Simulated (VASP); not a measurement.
Input of a VASP 6.6.1 run:

INCAR

```
  PREC = Accurate
  ENCUT = 700
  EDIFF = 1E-7
  ISMEAR = 0
  SIGMA = 0.02
  LREAL = False
  LASPH = True
  NELM = 80
  ALGO = Normal
  ISIF = 2
  LWAVE = False
  LCHARG = False
  GGA = PS
```

File KPOINTS:

```
regular mesh
0
Gamma
  6 6 4
```

Contents of POSCAR:

```
MgF2
1.0
    5.4221200000     -1.9307600000      0.3880100000
    5.4221200000      1.9307600000      0.3880100000
   -4.0151300000      0.0000000000      4.9024100000
Mg F
2 4
Direct
    0.8887300000      0.8887300000      0.1398800000
    0.1112700000      0.1112700000      0.8601200000
    0.6627400000      0.6627400000      0.9102600000
    0.0000000000      0.0000000000      0.5000000000
    0.3372600000      0.3372600000      0.0897400000
    0.0000000000      0.0000000000      1.0000000000
```

Potentials or basis: VASP PAW PBE potentials, release 64 (Mg, F).

Command:

```console
$ cat potpaw_PBE.64/Mg/POTCAR potpaw_PBE.64/F/POTCAR > POTCAR
$ mpirun -np 1 vasp_std > vasp.out
```

(1) Predict the pressure.

(2) Estimate the band gap on the k mesh.

Results:

(1) 0.0 GPa.

(2) 6.55 eV, indirect (least direct gap 6.62 eV).

Caveat: the PAW data sets were made with another functional, which shifts forces and pressure a little.

The PBEsol single point behind this (6 atoms in its input) needed 3.6 min of wall time on one MPI rank of Intel Xeon Platinum 8259CL (Skylake/Cascade Lake). The host was shared, so the time is rough.
